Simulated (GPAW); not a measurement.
Runs of GPAW 26.7.0 on H. The structure is tetragonal, space group P4/mmm (No. 123). The conventional cell has a = 2.650 Å, b = 2.650 Å, c = 0.980 Å, α = 90.00°, β = 90.00°, γ = 90.00°. Around H (site symmetry 4/mmm) lie 2 H at 0.98 Å. 

| task | level | cell | smearing | optimizer | fmax | max steps | convergence | gap on the mesh (eV) | pressure (GPa) | relaxed volume (Å³/atom) |
| --- | --- | --- | --- | --- | --- | --- | --- | --- | --- | --- |
| relaxation of cell and atoms | PBEsol | relaxed | fermi-dirac 0.05 eV | BFGS | 0.02 eV/Å | 60 | density=1e-05 forces=0.0001 | none | 0.0 | 9.17 |
| relaxation of cell and atoms | PBEsol+D3(BJ) | relaxed | fermi-dirac 0.05 eV | BFGS | 0.02 eV/Å | 60 | density=1e-05 forces=0.0001 | none | 0.3 | (a) |
| relaxation of cell and atoms | PBEsol+D4 | relaxed | fermi-dirac 0.05 eV | BFGS | 0.02 eV/Å | 60 | density=1e-05 forces=0.0001 | none | -0.1 | 7.50 |
| single point | PBEsol | as given | gaussian 0.1 eV | - | - | - | - | none | 1.6 | - |

Alike in all rows: potentials or basis PAW data sets generated in the run's folder for this functional, pw; no spin polarisation; k mesh 10 × 10 × 26; cutoff (eV) 600.

Fill in the values left out.

(a) 6.96.

Caveats: the real-space grid changes only in steps as the cell moves (some runs); pairwise dispersion overbinds metals, which lowers pressure and volume (some runs); the volume moved by over 15 % at a fixed basis, so the end points are rough (some runs).

A k mesh can miss the band edges.

A gap of «none» marks a metal or a gap under the smearing width.

Not every run made on this cell is shown here.

Wall-clock times: PBEsol single point, 12 s; PBEsol+D3(BJ) cell relaxation, 26 s; PBEsol cell relaxation, 81 s; PBEsol+D4 cell relaxation, 94 s. They ran on one thread of Arm Neoverse V1 or Intel Xeon Platinum 8375C (Ice Lake). Each time covers all that its run computed. The hosts were shared with other jobs.
